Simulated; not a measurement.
# AlH4NF4: gradients and densities at the nuclei, part 2 of 2

Wanted: quadrupolar parameters for every site of AlH4NF4, with a sense of how robust they are. The cell is a computed entry of the Materials Project. Planned: a single point, then r2SCAN.

DFT, PBE, plane-wave PAW, default files, scalar-relativistic, as far as a step names no other. The steps go on from the part before.

**3. Functional r2SCAN**

Contents of input.yaml:

```yaml
crystal:
  lattice:
    - [5.0145875, 0.0, 0.0]
    - [0.0, 5.0145875, 0.0]
    - [0.0, 0.0, 12.61717746]
  atoms:
    - { symbol: Al, position: [0.0, 0.5, 0.5] }
    - { symbol: Al, position: [0.5, 0.0, 0.0] }
    - { symbol: Al, position: [0.5, 0.0, 0.5] }
    - { symbol: Al, position: [0.0, 0.5, 0.0] }
    - { symbol: H, position: [0.66879894, 0.49869912, 0.70338765] }
    - { symbol: H, position: [0.49869912, 0.33120106, 0.20338765] }
    - { symbol: H, position: [0.83120106, 0.99869912, 0.70338765] }
    - { symbol: H, position: [0.99869912, 0.16879894, 0.20338765] }
    - { symbol: H, position: [0.66879894, 0.49869912, 0.29661235] }
    - { symbol: H, position: [0.49869912, 0.33120106, 0.79661235] }
    - { symbol: H, position: [0.83120106, 0.99869912, 0.29661235] }
    - { symbol: H, position: [0.99869912, 0.16879894, 0.79661235] }
    - { symbol: H, position: [0.33120106, 0.50130088, 0.29661235] }
    - { symbol: H, position: [0.50130088, 0.66879894, 0.79661235] }
    - { symbol: H, position: [0.16879894, 0.00130088, 0.29661235] }
    - { symbol: H, position: [0.00130088, 0.83120106, 0.79661235] }
    - { symbol: H, position: [0.33120106, 0.50130088, 0.70338765] }
    - { symbol: H, position: [0.50130088, 0.66879894, 0.20338765] }
    - { symbol: H, position: [0.16879894, 0.00130088, 0.70338765] }
    - { symbol: H, position: [0.00130088, 0.83120106, 0.20338765] }
    - { symbol: "N", position: [0.5, 0.5, 0.75] }
    - { symbol: "N", position: [0.5, 0.5, 0.25] }
    - { symbol: "N", position: [0.0, 0.0, 0.75] }
    - { symbol: "N", position: [0.0, 0.0, 0.25] }
    - { symbol: F, position: [0.0, 0.5, 0.64078048] }
    - { symbol: F, position: [0.5, 0.0, 0.14078048] }
    - { symbol: F, position: [0.5, 0.0, 0.64078048] }
    - { symbol: F, position: [0.0, 0.5, 0.14078048] }
    - { symbol: F, position: [0.0, 0.5, 0.35921952] }
    - { symbol: F, position: [0.5, 0.0, 0.85921952] }
    - { symbol: F, position: [0.5, 0.0, 0.35921952] }
    - { symbol: F, position: [0.0, 0.5, 0.85921952] }
    - { symbol: F, position: [0.19984956, 0.19949768, 0.5] }
    - { symbol: F, position: [0.19949768, 0.80015044, 0.0] }
    - { symbol: F, position: [0.30015044, 0.69949768, 0.5] }
    - { symbol: F, position: [0.69949768, 0.69984956, 0.0] }
    - { symbol: F, position: [0.80015044, 0.80050232, 0.5] }
    - { symbol: F, position: [0.80050232, 0.19984956, 0.0] }
    - { symbol: F, position: [0.69984956, 0.30050232, 0.5] }
    - { symbol: F, position: [0.30050232, 0.30015044, 0.0] }
kpoints:
  mp_grid: { grid: [5, 5, 2] }
scf:
  occupations: { method: fermi_dirac, width: 0.02 }
hamiltonian:
  xc: r2scan
  pseudopotentials: { kind: paw }
output:
  forces: true
  stress: true
  populations: true
  efg:
    quadrupole_moments_barn: { Al: 0.1466, H: 0.00285783, "N": 0.02044 }
    contact_densities: true
```

Run with:

```
$ dft run input.yaml --threads 1 --pin off --max-ram 2560MiB --backend cpu --events-out ev --progress --plain --runs-dir out
```

The program printed:

```text
Warning: RAYON_NUM_THREADS=1 ignored (pool sized by the plan → 1); use --threads N
Engine: dft, aarch64-unknown-linux-gnu
Pseudopotentials: kind: paw
Pseudopotential: Al, paw, valence charge 3, recommended cutoff 500 eV (meta_gga), Al.paw
Pseudopotential: H, paw, valence charge 1, recommended cutoff 500 eV (meta_gga), H.paw
Pseudopotential: N, paw, valence charge 5, recommended cutoff 500 eV (meta_gga), N.paw
Pseudopotential: F, paw, valence charge 7, recommended cutoff 500 eV (meta_gga), F.paw
Functional definition: r2SCAN
  parameter k0 = 0.174
  parameter k1 = 0.065
  parameter a1 = 4.9479
  exchange = r2scan_x(k0 = k0, k1 = k1, a1 = a1)
  correlation = r2scan_c
Crystal: 40 atoms, lattice volume = 317.273 Å³
Basis set: ecut = 500 eV, 8027 PW (Γ), exchange–correlation on 160×160×384 points (64 copies of the dense FFT grid, shifted against one another)
Bands: 120, of which v1, the nominal top of the filled ones, is band 80 counted from 1 (79 counted from 0)
Symmetry: 16 space group operations
Space group: P42/mbc (ITA 135), of the structure as read, at distance tolerance 6.8e-5 Å
k-points: 12 of 50
Non-local potential: Al, projectors of the file, l = 0: 2, l = 1: 2, l = 2: 1
Non-local potential: H, projectors of the file, l = 0: 2, l = 1: 1
Non-local potential: N, projectors of the file, l = 0: 2, l = 1: 2, l = 2: 1
Non-local potential: F, projectors of the file, l = 0: 2, l = 1: 2, l = 2: 1
PAW form: soft (Blöchl's): semilocal exchange-correlation on the pseudo side does not see the compensation charge
PAW frozen core: Al, regenerated for the run's functional (the file was generated under x = pbe(κ = 0.804, μ = 0.2195149727645171), c = pbe(β = 0.06672455060314922))
PAW frozen core: N, regenerated for the run's functional (the file was generated under x = pbe(κ = 0.804, μ = 0.2195149727645171), c = pbe(β = 0.06672455060314922))
PAW frozen core: F, regenerated for the run's functional (the file was generated under x = pbe(κ = 0.804, μ = 0.2195149727645171), c = pbe(β = 0.06672455060314922))
PAW one-centre angular grid: Al, 302 points (default); XC on 160 Gauss nodes
PAW one-centre angular grid: H, 302 points (default); XC on 160 Gauss nodes
PAW one-centre angular grid: N, 302 points (default); XC on 160 Gauss nodes
PAW one-centre angular grid: F, 302 points (default); XC on 160 Gauss nodes
Initial density: superposition of atomic densities (neutral atoms: chi_scale 0, normalization atom), corrected by the library's trained network
Initial wavefunctions: pseudopotential atomic-orbital guess
Functional: x = r2scan, c = r2scan; τ floored in thin density (d = 2e-4 eV/Å³)
SCF iter   1: F=—  HF=-16951.548123 eV  |F-HF|=—  |Δ(HF+E_count)|=         —  Δρ=8.61e-3  dr2=1.81e-1  dr2_τ=1.73e0  ethr=1.77e-3  ⟨swp⟩=6.0  Hψ=6358  notcnv=0  defer=113
preconditioner: auto → Resta (q_TF=auto, 2.434 Å⁻¹)  ε∞=2.5  [insulator: Δε(μ)=8.097 eV  Ē_g=21.391 eV  σ=0.020 eV  W_gap=1.00  n_scr=72 (ndim 8)  ℏωp=26.4 eV  f_vac=0.049  D(μ)=0.00/eV (n_scr^D=0)  ε∞_Penn≈2.5]
SCF iter   2: F=—  HF=-16951.536626 eV  |F-HF|=—  |Δ(HF+E_count)|=   1.15e-2  Δρ=4.11e-3  dr2=2.34e-2  dr2_τ=5.07e-3  ethr=1.13e-4  ⟨swp⟩=3.0  Hψ=2780  notcnv=0  defer=398
SCF iter   3: F=—  HF=-16951.527558 eV  |F-HF|=—  |Δ(HF+E_count)|=   9.07e-3  Δρ=1.45e-3  dr2=3.86e-3  dr2_τ=5.40e-4  ethr=1.46e-5  ⟨swp⟩=2.0  Hψ=1781  notcnv=0  defer=398
SCF iter   4: F=—  HF=-16951.527636 eV  |F-HF|=—  |Δ(HF+E_count)|=   7.79e-5  Δρ=3.46e-4  dr2=2.29e-4  dr2_τ=8.06e-5  ethr=2.41e-6  ⟨swp⟩=2.7  Hψ=2171  notcnv=0  defer=398
SCF iter   5: F=—  HF=-16951.527584 eV  |F-HF|=—  |Δ(HF+E_count)|=   5.20e-5  Δρ=9.11e-5  dr2=1.95e-5  dr2_τ=2.92e-6  ethr=1.43e-7  ⟨swp⟩=2.1  Hψ=1723  notcnv=0  defer=398
SCF iter   6: F=—  HF=-16951.527545 eV  |F-HF|=—  |Δ(HF+E_count)|=   3.91e-5  Δρ=3.13e-5  dr2=2.02e-6  dr2_τ=2.63e-7  ethr=1.22e-8  ⟨swp⟩=2.0  Hψ=1775  notcnv=0  defer=398
SCF iter   7: F=—  HF=-16951.527544 eV  |F-HF|=—  |Δ(HF+E_count)|=   2.98e-7  Δρ=1.95e-5  dr2=6.42e-7  dr2_τ=6.02e-8  ethr=1.26e-9  ⟨swp⟩=2.0  Hψ=1972  notcnv=0  defer=398
SCF iter   8: F=-16951.527544 eV  HF=-16951.527544 eV  |F-HF|=3.23e-9  |Δ(HF+E_count)|=   1.67e-7  Δρ=2.67e-6  dr2=1.85e-8  dr2_τ=2.30e-9  ethr=6.25e-11  ⟨swp⟩=13.6  Hψ=9821  notcnv=0
SCF 1 converged in 8 iterations: F = -16951.527544 eV  dr2 = 1.85e-8
SCF converged after 8 iterations
Free energy (F): -16951.527544 eV
Harris-Foulkes:  -16951.527544 eV  (|F-HF|=3.23e-9)
Internal energy: -16951.527544 eV  (E = F + TS)
E sigma→0 (E₀):  -16951.527544 eV
Fermi energy:    4.057891 eV
--- Per-component energies (eV) ---
[... 16 lines left out ...]
--- Forces (eV/Å), atoms counted from 1 ---
  atom   1  Al    -0.00000000     0.00000000     0.00000000
  atom   2  Al    -0.00000000    -0.00000000     0.00000000
  atom   3  Al    -0.00000000     0.00000000     0.00000000
  atom   4  Al    -0.00000000     0.00000000     0.00000000
  atom   5  H     -0.08220805     0.00090634     0.04576608
  atom   6  H      0.00090634     0.08220805     0.04576608
  atom   7  H      0.08220805     0.00090634     0.04576608
  atom   8  H      0.00090634    -0.08220805     0.04576608
  atom   9  H     -0.08220805     0.00090634    -0.04576608
  atom  10  H      0.00090634     0.08220805    -0.04576608
  atom  11  H      0.08220805     0.00090634    -0.04576608
  atom  12  H      0.00090634    -0.08220805    -0.04576608
  atom  13  H      0.08220805    -0.00090634    -0.04576608
  atom  14  H     -0.00090634    -0.08220805    -0.04576608
  atom  15  H     -0.08220805    -0.00090634    -0.04576608
  atom  16  H     -0.00090634     0.08220805    -0.04576608
  atom  17  H      0.08220805    -0.00090634     0.04576608
  atom  18  H     -0.00090634    -0.08220805     0.04576608
  atom  19  H     -0.08220805    -0.00090634     0.04576608
  atom  20  H     -0.00090634     0.08220805     0.04576608
  atom  21  N      0.00000000     0.00000000    -0.00000000
  atom  22  N      0.00000000     0.00000000     0.00000000
  atom  23  N      0.00000000     0.00000000     0.00000000
  atom  24  N      0.00000000     0.00000000     0.00000000
  atom  25  F     -0.00000000     0.00000000    -0.03650819
  atom  26  F     -0.00000000     0.00000000    -0.03650819
  atom  27  F      0.00000000     0.00000000    -0.03650819
  atom  28  F      0.00000000     0.00000000    -0.03650819
  atom  29  F     -0.00000000     0.00000000     0.03650819
  atom  30  F     -0.00000000     0.00000000     0.03650819
  atom  31  F      0.00000000     0.00000000     0.03650819
  atom  32  F      0.00000000     0.00000000     0.03650819
  atom  33  F     -0.03336903    -0.03267169     0.00000000
  atom  34  F     -0.03267169     0.03336903     0.00000000
  atom  35  F      0.03336903    -0.03267169     0.00000000
  atom  36  F     -0.03267169    -0.03336903     0.00000000
  atom  37  F      0.03336903     0.03267169     0.00000000
  atom  38  F      0.03267169    -0.03336903     0.00000000
  atom  39  F     -0.03336903     0.03267169     0.00000000
  atom  40  F      0.03267169     0.03336903     0.00000000
  max |Σ_I F_I| component: 6.94e-17 eV/Å
--- Stress (GPa, compression-positive) ---
        1.180277       0.000000       0.000000
        0.000000       1.180277       0.000000
        0.000000       0.000000       0.648418
  P = ⅓ Tr σ = 1.0030 GPa (10.030 kbar)
--- PAW observables at the nuclei: V_zz in 10²¹ V/m², potentials from the cell's mean, atoms counted from 1 ---
  atom   1  Al V_zz =    -1.856356   η = 0.0336   by run symmetry: allowed   C_q = -6.5804 MHz
            electrostatic potential = -1223.576758 V   contact ρ = 10059.190965 e/Å³
  atom   2  Al V_zz =    -1.856356   η = 0.0336   by run symmetry: allowed   C_q = -6.5804 MHz
            electrostatic potential = -1223.576758 V   contact ρ = 10059.190965 e/Å³
  atom   3  Al V_zz =    -1.856356   η = 0.0336   by run symmetry: allowed   C_q = -6.5804 MHz
            electrostatic potential = -1223.576758 V   contact ρ = 10059.190965 e/Å³
  atom   4  Al V_zz =    -1.856356   η = 0.0336   by run symmetry: allowed   C_q = -6.5804 MHz
            electrostatic potential = -1223.576758 V   contact ρ = 10059.190965 e/Å³
  atom   5  H  V_zz =    +2.795930   η = 0.0178   by run symmetry: allowed   C_q = +0.1932 MHz
            electrostatic potential = -35.890289 V   contact ρ = 2.927938 e/Å³
  atom   6  H  V_zz =    +2.795930   η = 0.0178   by run symmetry: allowed   C_q = +0.1932 MHz
            electrostatic potential = -35.890289 V   contact ρ = 2.927938 e/Å³
  atom   7  H  V_zz =    +2.795930   η = 0.0178   by run symmetry: allowed   C_q = +0.1932 MHz
            electrostatic potential = -35.890289 V   contact ρ = 2.927938 e/Å³
  atom   8  H  V_zz =    +2.795930   η = 0.0178   by run symmetry: allowed   C_q = +0.1932 MHz
            electrostatic potential = -35.890289 V   contact ρ = 2.927938 e/Å³
  atom   9  H  V_zz =    +2.795930   η = 0.0178   by run symmetry: allowed   C_q = +0.1932 MHz
            electrostatic potential = -35.890289 V   contact ρ = 2.927938 e/Å³
  atom  10  H  V_zz =    +2.795930   η = 0.0178   by run symmetry: allowed   C_q = +0.1932 MHz
            electrostatic potential = -35.890289 V   contact ρ = 2.927938 e/Å³
  atom  11  H  V_zz =    +2.795930   η = 0.0178   by run symmetry: allowed   C_q = +0.1932 MHz
            electrostatic potential = -35.890289 V   contact ρ = 2.927938 e/Å³
  atom  12  H  V_zz =    +2.795930   η = 0.0178   by run symmetry: allowed   C_q = +0.1932 MHz
            electrostatic potential = -35.890289 V   contact ρ = 2.927938 e/Å³
  atom  13  H  V_zz =    +2.795930   η = 0.0178   by run symmetry: allowed   C_q = +0.1932 MHz
            electrostatic potential = -35.890289 V   contact ρ = 2.927938 e/Å³
  atom  14  H  V_zz =    +2.795930   η = 0.0178   by run symmetry: allowed   C_q = +0.1932 MHz
            electrostatic potential = -35.890289 V   contact ρ = 2.927938 e/Å³
  atom  15  H  V_zz =    +2.795930   η = 0.0178   by run symmetry: allowed   C_q = +0.1932 MHz
            electrostatic potential = -35.890289 V   contact ρ = 2.927938 e/Å³
  atom  16  H  V_zz =    +2.795930   η = 0.0178   by run symmetry: allowed   C_q = +0.1932 MHz
            electrostatic potential = -35.890289 V   contact ρ = 2.927938 e/Å³
  atom  17  H  V_zz =    +2.795930   η = 0.0178   by run symmetry: allowed   C_q = +0.1932 MHz
            electrostatic potential = -35.890289 V   contact ρ = 2.927938 e/Å³
  atom  18  H  V_zz =    +2.795930   η = 0.0178   by run symmetry: allowed   C_q = +0.1932 MHz
            electrostatic potential = -35.890289 V   contact ρ = 2.927938 e/Å³
  atom  19  H  V_zz =    +2.795930   η = 0.0178   by run symmetry: allowed   C_q = +0.1932 MHz
            electrostatic potential = -35.890289 V   contact ρ = 2.927938 e/Å³
  atom  20  H  V_zz =    +2.795930   η = 0.0178   by run symmetry: allowed   C_q = +0.1932 MHz
            electrostatic potential = -35.890289 V   contact ρ = 2.927938 e/Å³
  atom  21  N  V_zz =    -0.002599   η = 0.0000   by run symmetry: allowed   C_q = -0.0013 MHz
            electrostatic potential = -507.696145 V   contact ρ = 1407.363886 e/Å³
  atom  22  N  V_zz =    -0.002599   η = 0.0000   by run symmetry: allowed   C_q = -0.0013 MHz
            electrostatic potential = -507.696145 V   contact ρ = 1407.363886 e/Å³
  atom  23  N  V_zz =    -0.002599   η = 0.0000   by run symmetry: allowed   C_q = -0.0013 MHz
            electrostatic potential = -507.696145 V   contact ρ = 1407.363886 e/Å³
  atom  24  N  V_zz =    -0.002599   η = 0.0000   by run symmetry: allowed   C_q = -0.0013 MHz
            electrostatic potential = -507.696145 V   contact ρ = 1407.363886 e/Å³
  atom  25  F  V_zz =    +5.397561   η = 0.6955   by run symmetry: allowed
            electrostatic potential = -735.417504 V   contact ρ = 3119.397987 e/Å³
  atom  26  F  V_zz =    +5.397561   η = 0.6955   by run symmetry: allowed
            electrostatic potential = -735.417504 V   contact ρ = 3119.397987 e/Å³
  atom  27  F  V_zz =    +5.397561   η = 0.6955   by run symmetry: allowed
            electrostatic potential = -735.417504 V   contact ρ = 3119.397987 e/Å³
  atom  28  F  V_zz =    +5.397561   η = 0.6955   by run symmetry: allowed
            electrostatic potential = -735.417504 V   contact ρ = 3119.397987 e/Å³
  atom  29  F  V_zz =    +5.397561   η = 0.6955   by run symmetry: allowed
            electrostatic potential = -735.417504 V   contact ρ = 3119.397987 e/Å³
  atom  30  F  V_zz =    +5.397561   η = 0.6955   by run symmetry: allowed
            electrostatic potential = -735.417504 V   contact ρ = 3119.397987 e/Å³
  atom  31  F  V_zz =    +5.397561   η = 0.6955   by run symmetry: allowed
            electrostatic potential = -735.417504 V   contact ρ = 3119.397987 e/Å³
  atom  32  F  V_zz =    +5.397561   η = 0.6955   by run symmetry: allowed
            electrostatic potential = -735.417504 V   contact ρ = 3119.397987 e/Å³
  atom  33  F  V_zz =   +11.162950   η = 0.0702   by run symmetry: allowed
            electrostatic potential = -734.541233 V   contact ρ = 3118.202832 e/Å³
  atom  34  F  V_zz =   +11.162950   η = 0.0702   by run symmetry: allowed
            electrostatic potential = -734.541233 V   contact ρ = 3118.202832 e/Å³
  atom  35  F  V_zz =   +11.162950   η = 0.0702   by run symmetry: allowed
            electrostatic potential = -734.541233 V   contact ρ = 3118.202832 e/Å³
  atom  36  F  V_zz =   +11.162950   η = 0.0702   by run symmetry: allowed
            electrostatic potential = -734.541233 V   contact ρ = 3118.202832 e/Å³
  atom  37  F  V_zz =   +11.162950   η = 0.0702   by run symmetry: allowed
            electrostatic potential = -734.541233 V   contact ρ = 3118.202832 e/Å³
  atom  38  F  V_zz =   +11.162950   η = 0.0702   by run symmetry: allowed
            electrostatic potential = -734.541233 V   contact ρ = 3118.202832 e/Å³
  atom  39  F  V_zz =   +11.162950   η = 0.0702   by run symmetry: allowed
            electrostatic potential = -734.541233 V   contact ρ = 3118.202832 e/Å³
  atom  40  F  V_zz =   +11.162950   η = 0.0702   by run symmetry: allowed
            electrostatic potential = -734.541233 V   contact ρ = 3118.202832 e/Å³
--- Band table (eV; the first three rows and the last of 12) ---
[... 4 lines left out ...]
--- Löwdin populations: 40 sites ---
  site symbol       q [e]
[... 40 lines left out ...]
  spilling = 0.006919 (of n_electrons = 160.000000)
```

It took 1.7 min on 1 thread of Arm Neoverse V1, shared host; peak memory 1.4 GiB.

At the end: gap on the mesh 7.99 eV, largest force 0.094 eV/Å, pressure 1.0 GPa.

What changed since step 2 (V_zz in 10²¹ V/m²):

```
site          atoms  V_zz, PBE  V_zz, r2SCAN  η, PBE  η, r2SCAN
  Al     1, 2, 3, …      -1.91         -1.86    0.03       0.03
   H     5, 6, 7, …       2.87          2.80    0.02       0.02
   N  21, 22, 23, …     -0.026         <0.01    0.00          –
 F25  25, 26, 27, …       5.51          5.40    0.75       0.70
 F33  33, 34, 35, …      11.33         11.16    0.07       0.07
```

The sizes of the gradients above 0.15 moved by 2.3 % in the median, 2.7 % at the site that moves most (small gradients counted from 0.15; Al, -1.91 to -1.86). The cutoff follows the datasets, from 420 to 500 eV.

**4. Simulated spectra, from step 2**

²⁷Al (I = 5/2, Q = 146.6 mb) at 11.7 T, Larmor frequency 129.9 MHz. Second-order quadrupolar shifts of the central transition; chemical shifts are not computed, so all sites share one zero.

```
site  count  C_Q (MHz)     η  ν_Q (MHz)  δ_QIS (ppm)
  Al      4      -6.76  0.03       1.01        -16.3
```

²⁷Al central transition, under fast magic-angle spinning:

kHz, intensity and a bar:
```
     -5.4          0 
     -5.1          5 ##
     -4.9          6 ##
     -4.6          6 ##
     -4.3          7 ##
     -4.0          7 ##
     -3.7          7 ##
     -3.4         44 #############
     -3.1         77 #######################
     -2.8         50 ###############
     -2.5         44 #############
     -2.2         42 #############
     -1.9         42 #############
     -1.7         45 ##############
     -1.4         52 ################
     -1.1         71 #####################
     -0.8        100 ##############################
     -0.5          0
```

**5. Summary of results**

The summary covers parts 1 to 2.

| quantity | value |
| --- | --- |
| state (step 2) | gap on the mesh 7.23 eV, largest force 0.250 eV/Å, pressure 6.2 GPa |
| V_zz by site, step 2 (10²¹ V/m²) | Al -1.91, H 2.87, N -0.026, F25 5.51, F33 11.33 |
| largest C_Q in size, step 2 | 6.76 MHz, ²⁷Al at Al |
| step 3 (functional r2SCAN) against step 2 | 2.3 % in the median, 2.7 % at the site that moves most (small gradients counted from 0.15; Al, -1.91 to -1.86) |

Site F33 (2 Al at 1.81 Å, angle 157°) carries the largest gradient. The atoms are not relaxed at this level (largest force 0.25 eV/Å). Between PBE and r2SCAN the gradients differ by up to 2.7 %. At 11.7 T the ²⁷Al line of the largest coupling listed spans about 4.6 kHz under magic-angle spinning and 11 kHz static, from the quadrupolar part alone (no shift anisotropy). At this cell the PBE pressure is 6 GPa, so with PBE the cell would grow if it were relaxed. The lattice is static: at room temperature ammonium may turn and average the couplings of its hydrogen.

The gaps are Kohn-Sham values of a semilocal functional, not quasiparticle or optical gaps. Such gaps usually fall short of the measured ones.
